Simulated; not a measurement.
Runs of the program on MgSe. The cell holds a slab with vacuum, 8 atoms: a = 4.221 Å, b = 4.221 Å, c = 26.054 Å, α = 90.00°, β = 90.00°, γ = 120.00°.

```csv
level,cutoff (eV),gap on the mesh (eV),largest force (eV/Å),work function (eV)
r2SCAN,500,none,0.77,(a)
RPBE,420,none,0.81,2.80
revPBE,420,none,(b),2.80
BLYP,420,none,0.83,2.56
PBEsol,420,none,0.73,2.91
```

Alike in all rows: task band structure; potentials or basis built-in PAW; no spin polarisation; cell the (0 0 1) slab of MgSe, cut from the database cell, not relaxed; k mesh 7 × 7 × 1; smearing fermi-dirac 0.05 eV.

Task: Fill in the values left out.

Result: (a) 2.98; (b) 0.80.

Caveats: the PAW data sets come from PBE, with cores solved anew for the run's functional, which leaves a small shift of forces and pressure.

A k mesh can miss the band edges, and the runs leave out spin-orbit coupling on Se.

A gap of «none» marks a metal or a gap under the smearing width.

Runs at the PBE level aren't shown here.

Run times: 5 timed runs behind this (inputs of 8 atoms) took 22 to 39 s of wall time each (median 22 s), on 4 threads of Arm Neoverse V1. The hosts were shared with other jobs. The program was a development build.
